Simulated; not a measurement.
Runs of the program on Hf3Ge. The structure is tetragonal, space group I4/mmm (No. 139). Conventional cell: a = 4.188 Å, b = 4.188 Å, c = 9.276 Å, α = 90.00°, β = 90.00°, γ = 90.00°. Hf (site symmetry 4/mmm) is surrounded by 4 Ge at 2.96 Å and 8 Hf at 3.12 Å. Hf (site symmetry -4m2) is surrounded by 8 Hf at 2.96 to 3.12 Å and 4 Ge at 3.12 Å. Around Ge (site symmetry 4/mmm) lie 12 Hf at 2.96 to 3.12 Å. The cell comes from a database or a generator and needn't be the stable form of this composition.

```csv
task,level,cutoff (eV),basis error allowed,pressure (GPa),V0 of scaled cells (Å³/atom),B0 (GPa)
band structure,PBEsol,227,0.002 eV/atom,-4.6,-,-
band structure,r2SCAN,227,0.002 eV/atom,-1.7,-,-
single point,PBEsol,246,0.001 eV/atom,-4.6,-,-
equation of state,r2SCAN,-,0.002 eV/atom,-,(a),(b)
band structure,LDA,227,0.002 eV/atom,-8.3,-,-
equation of state,PBEsol,-,0.001 eV/atom,-,19.52,122
```

Alike in all rows: potentials or basis all-electron LAPW, scalar-relativistic; no spin polarisation; cell as given; k mesh 9 × 9 × 9; smearing fermi-dirac 0.05 eV.

**Question.** Fill in the values left out.

**Answer.** (a) 20.04; (b) 120.

Caveats: the cell was scaled at fixed shape and fractional positions, which overstates the stiffness of a crystal with free parameters, most of all of layers and chains (some runs).

Not every run made on this cell is shown here.

Wall time of the runs with 4 atoms in the input: PBEsol single point, 70 s; PBEsol band structure, 86 s; LDA band structure, 89 s; r2SCAN band structure, 1.7 min; PBEsol equation of state, 7.9 min; r2SCAN equation of state, 9.6 min. They ran on 2 threads of Arm Neoverse V1 or Arm Neoverse V2. Each time covers all that its run computed. The hosts were shared, and the program was a development build.
